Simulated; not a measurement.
PdAu3: distorted cells

These are results of an electronic-structure code, DFT PBEsol, scalar-relativistic, plane waves, PAW, not measurements.

Cutoff 420 eV; k points 14×14×14 on the computed 4-atom cell (Γ-centred); Gaussian smearing, width 0.10 eV; no spin polarisation.

Reference cell:

```
Pd Au
1.0
    -2.05260    2.05260    4.00265
     2.05260   -2.05260    4.00265
     2.05260    2.05260   -4.00265
Pd Au
1 3
Direct
  0.00000 0.00000 0.00000
  0.75000 0.25000 0.50000
  0.25000 0.75000 0.50000
  0.50000 0.50000 0.00000
```

Each variant moves atoms of this cell by the vectors given, if any (Å), and then applies a symmetric strain (tensor components, Cartesian axes). The reference cell isn't relaxed at this level. Energies are per atom at zero smearing, counted from the lowest variant. Pressure is positive in compression.

1. strain (xx yy zz yz xz xy, %) -2.38 -2.38 -5.38 0.00 0.00 0.00; moves: Pd1 (0.000, 0.000, 0.071); Au2 (0.000, 0.000, 0.012); Au3 (0.000, 0.000, 0.012); Au4 (0.000, 0.000, -0.095)
2. strain (xx yy zz yz xz xy, %) -2.08 -2.98 -4.03 0.00 0.00 0.00; moves: Au2 (0.000, 0.000, -0.141); Au3 (0.000, 0.000, 0.141)
3. strain (xx yy zz yz xz xy, %) 3.00 3.00 4.50 0.00 0.00 0.00

| result | ΔE (meV/atom) | P (GPa) | largest force (eV/Å) |
| --- | --- | --- | --- |
| A | 71.5 | -16.76 | 0.00 |
| B | 8.8 | 15.27 | 1.37 |
| C | 0.0 | 16.92 | 1.35 |

Problem. Which variant gave which result?

Solution. A is 3, B is 2, C is 1. The pressure falls as the cell grows: from the smallest volume to the largest the variants are 1, 2, 3.

Spin–orbit coupling is left out, which can shift energies with elements as heavy as these.

Time and hardware: 3 timed runs behind this (PBEsol single point; inputs of 4 atoms) took 17 to 27 s of wall time each, on one thread (processor not recorded). The program was a development build.
